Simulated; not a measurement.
A 4-atom cell of AgRhO2 (R-3m) from a materials database, relaxed with r2SCAN. It is trigonal, R-3m (No. 166); a = 3.074 Å, c = 18.686 Å in the conventional setting, 12.75 Å³ an atom. Around Ag lie 2 O at 2.10 Å; around Rh lie 6 O at 2.04 Å; around O lie 3 Rh at 2.04 Å and 1 Ag at 2.10 Å.

```
CELL_PARAMETERS angstrom
1.53724 0.88752 6.22876
-1.53724 0.88752 6.22876
0.00000 -1.77505 6.22876
ATOMIC_POSITIONS crystal
Ag 0.00000 0.00000 0.00000
Rh 0.50000 0.50000 0.50000
O 0.88742 0.88742 0.88742
O 0.11258 0.11258 0.11258
```

5 runs of the program on this cell differ in the functional (and in the settings that go with it). Levels are in eV from each run's valence top; v1 is the last filled band, c1 the first empty one.

Run A, mean stress -1.5 GPa (compression positive):
```
point     v5     v3     v1    c1    c2    c3
    Γ  -2.65  -1.94  -0.95  2.78  4.90  4.90
    T  -2.00  -1.98  -0.12  3.78  4.75  4.75
   H₂  -2.96  -1.74  -0.02  4.11  4.11  6.49
    L  -2.72  -1.13  -0.71  3.87  4.27  4.69
   S₀  -2.93  -1.74  -0.04  4.08  4.11  6.79
    F  -3.12  -1.13  -0.32  3.94  3.97  4.84
```

Run B, mean stress 0.0 GPa (compression positive):
```
point     v5     v3     v1    c1    c2    c3
    Γ  -2.90  -1.69  -0.93  1.70  3.36  3.36
    T  -2.14  -1.71  -0.06  2.50  3.21  3.21
   H₂  -2.96  -1.43  -0.02  2.58  2.58  5.38
    L  -2.70  -1.17  -0.50  2.51  3.07  3.14
   S₀  -2.95  -1.44  -0.03  2.56  2.58  5.66
    F  -2.93  -0.95  -0.31  2.45  2.94  3.29
```

Run C, mean stress +4.5 GPa (compression positive):
```
point     v5     v3     v1    c1    c2    c3
    Γ  -2.92  -1.65  -1.01  1.39  2.95  2.95
    T  -2.15  -1.67  -0.08  2.13  2.80  2.80
   H₂  -2.95  -1.35  -0.01  2.17  2.17  4.90
    L  -2.69  -1.20  -0.45  2.09  2.63  2.71
   S₀  -2.93  -1.36  -0.02  2.15  2.16  5.17
    F  -2.80  -0.95  -0.31  2.05  2.49  2.87
```

Run D, mean stress +2.6 GPa (compression positive):
```
point     v5     v3     v1    c1    c2    c3
    Γ  -2.84  -1.74  -0.98  1.98  3.73  3.73
    T  -2.12  -1.76  -0.07  2.81  3.58  3.58
   H₂  -2.97  -1.46  -0.01  2.94  2.94  5.56
    L  -2.72  -1.15  -0.53  2.85  3.25  3.50
   S₀  -2.95  -1.47  -0.03  2.92  2.94  5.84
    F  -2.92  -0.96  -0.33  2.81  3.09  3.66
```

Run E, mean stress -1.4 GPa (compression positive):
```
point     v5     v3     v1    c1    c2    c3
    Γ  -2.64  -1.96  -0.96  3.53  5.69  5.69
    T  -2.00  -1.99  -0.13  4.55  5.54  5.54
   H₂  -2.95  -1.76  -0.02  4.89  4.90  7.25
    L  -2.72  -1.15  -0.73  4.61  5.04  5.48
   S₀  -2.93  -1.77  -0.04  4.87  4.89  7.55
    F  -3.13  -1.15  -0.32  4.66  4.75  5.64
```

Question: Match the runs to PBE, r2SCAN, HSE06, DDH-PBE0, PBE0.

Answer: A is HSE06, B is r2SCAN, C is PBE, D is DDH-PBE0, E is PBE0. In order of the gap: PBE 0.49, r2SCAN 0.86, DDH-PBE0 1.13, HSE06 2.11, PBE0 2.85 eV. The stress vanishes for r2SCAN, which relaxed the cell.

(Simulation; spin polarisation is off.)

The runs are scalar-relativistic, without spin-orbit coupling.

The stress of a hybrid is loosely converged in these runs.

Time and hardware: 8 timed runs behind this (inputs of 4 atoms) took 6.6 s to 4.8 min of wall time each (median 97 s), on 2 threads of Arm Neoverse V1. Among them: PBE band structure, 6.6 s; r2SCAN single point, 13 s; PBE relaxation, 23 s; r2SCAN relaxation, 38 s; PBE0 single point, 3.2 min; HSE06 single point, 3.6 min. Launch command: `dft run input.yaml --threads 2 --pin off --max-ram 2211MiB --backend cpu --events-out ev --progress --plain --runs-dir out`. Each time covers all that its run computed. The hosts were shared, and the program was a development build.
